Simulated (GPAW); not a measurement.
Runs of GPAW 26.7.0 on AlP. The structure is cubic, space group F-43m (No. 216). The conventional cell has a = 5.451 Å, b = 5.451 Å, c = 5.451 Å, α = 90.00°, β = 90.00°, γ = 90.00°. P (site symmetry -43m) is surrounded by 4 Al at 2.36 Å. Al (site symmetry -43m) has 4 P at 2.36 Å as nearest neighbours. 

| task | level | potentials or basis | k mesh | cutoff (eV) | maxiter | band path | band points | mesh quality | gap on the mesh (eV) | V0 of scaled cells (Å³/atom) | B0 (GPa) |
| --- | --- | --- | --- | --- | --- | --- | --- | --- | --- | --- | --- |
| equation of state | PBEsol+D4 | PAW data sets generated in the run's folder for this functional, pw | 8 × 8 × 8 | 600 | 150 | - | - | not flagged | - | 20.20 | 90 |
| equation of state | revPBE+D3 | the program's PAW data sets (release 1.2.1) made for this functional, pw | 8 × 8 × 8 | 600 | 150 | - | - | not flagged | - | (b) | (a) |
| single point | HF | GPAW PAW data sets (gpaw-data 1.2.1), pw | 4 × 4 × 4 | 450 | 60 | - | - | coarse | 7.92 | - | - |
| band structure | BEEF-vdW | GPAW PAW data sets (gpaw-data 1.2.1), pw | 8 × 8 × 8 | 600 | 150 | GXWKGLUWLK,UX | 100 | not flagged | 1.81 | - | - |
| equation of state | LDA | the program's PAW data sets (release 1.2.1) made for this functional, pw | 8 × 8 × 8 | 600 | 150 | - | - | not flagged | - | 20.09 | 90 |

Alike in all rows: no spin polarisation; cell as given; smearing fermi-dirac 0.05 eV.

Problem. Fill in the values left out.

Solution. (a) 87; (b) 20.54.

Caveats: some runs use coarse meshes; the PAW data sets were made with another functional, which shifts forces and pressure a little (some runs); exact exchange converges slowly with the k mesh, and this mesh is small (some runs).

A k mesh can miss the band edges.

Runs at the PBE level aren't shown here.

Wall times with 2 atoms in the input: BEEF-vdW band structure, 25 s; LDA equation of state, 42 s; revPBE+D3 equation of state, 46 s; PBEsol+D4 equation of state, 48 s; HF single point, 9 min. They ran on one thread of Intel Xeon Platinum 8488C (Sapphire Rapids). This isn't a like-for-like benchmark. The hosts were shared with other jobs.
